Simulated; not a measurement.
CuO:

```
Cu O
1.0
     2.34465   -1.71340    0.00000
     2.34465    1.71340    0.00000
    -0.86055    0.00000    5.05944
Cu O
2 2
Cartesian
  1.1723 0.8457 0.0000
  0.7420 -0.8457 2.5297
  2.0724 -0.2841 1.2836
  1.6421 0.2841 3.8133
```

Base run:

```yaml
Program: an electronic-structure code
Functional: PBE
Potentials_or_basis: built-in PAW
Cutoff: "420 eV (not typed: the program's choice for these potentials)"
k_mesh: 10 × 10 × 5
Occupations: fermi-dirac, width 0.05 eV
Spin: no spin polarisation
Hubbard_terms: Cu d U = 6 eV
```

Its results: band gap on the k mesh none (metal or under the smearing width); pressure 8.8 GPa; largest force 0.847 eV/Å.

Question: The run is repeated on the same cell with these changes: hubbard terms from Cu d U = 6 eV to Cu d U = 3 eV. What comes out?

Answer: Band gap on the k mesh none (metal or under the smearing width); pressure 7.0 GPa; largest force 0.805 eV/Å.

Caveats: the run has no spin polarisation; U without spin polarisation on a metal has little footing.

Of two timed runs behind this (PBE+U band structure; inputs of 4 atoms), the shorter needed 19 s of wall time and the longer 20 s, on 2 threads of Arm Neoverse V1. The hosts were shared, and the program was a development build.
